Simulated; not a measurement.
**In2Pt (Damiaoite) under changes of volume**

One of the cells (21.479 Å³/atom); the others are scaled copies at fixed shape and fractional positions:

```
Pt In
1.0
     0.00000    3.18200    3.18200
     3.18200    0.00000    3.18200
     3.18200    3.18200    0.00000
Pt In
1 2
Direct
  0.00000 0.00000 0.00000
  0.75000 0.75000 0.75000
  0.25000 0.25000 0.25000
```

| Property | Result |
| --- | --- |
| Program | unnamed code |
| Functional | PBE |
| Potentials or basis | built-in PAW |
| Cutoff | 420 eV (not typed: the program's choice for these potentials) |
| k mesh | 7 × 7 × 7 |
| Occupations | fermi-dirac, width 0.05 eV |
| Spin | no spin polarisation |

```csv
volume (Å³/atom),energy over the lowest point (meV/atom),pressure (GPa)
20.190,97.24,14.3
20.620,63.23,11.0
21.049,37.41,8.1
21.479,18.95,5.6
21.908,7.05,3.3
22.338,?,?
22.767,0.00,-0.5
```

Q: What does the run at 22.338 Å³/atom give?

A: Energy over the lowest point 0.92 meV/atom; pressure 1.3 GPa.

Worked out: A Birch-Murnaghan fit of order 3 (a polynomial in V^(-2/3)) to the other rows has its minimum at 22.63 Å³/atom with B0 = V·E''(V) = 94 GPa and B' = 5.0. It gives 0.92 meV/atom at 22.338 Å³/atom, against the run's 0.92, and -dE/dV = 1.3 GPa, against 1.3.

Energies are extrapolated to zero smearing.

Run times: 7 timed runs behind this (PBE single point; inputs of 3 atoms) took 0.92 to 1.6 s of wall time each (median 1 s), on 2 threads of Intel Xeon Platinum 8375C (Ice Lake). Launch command: `dft run input.yaml --threads 2 --pin off --max-ram 5120MiB --backend cpu --events-out ev --progress --plain --runs-dir out`. The hosts were shared, and the program was a development build.
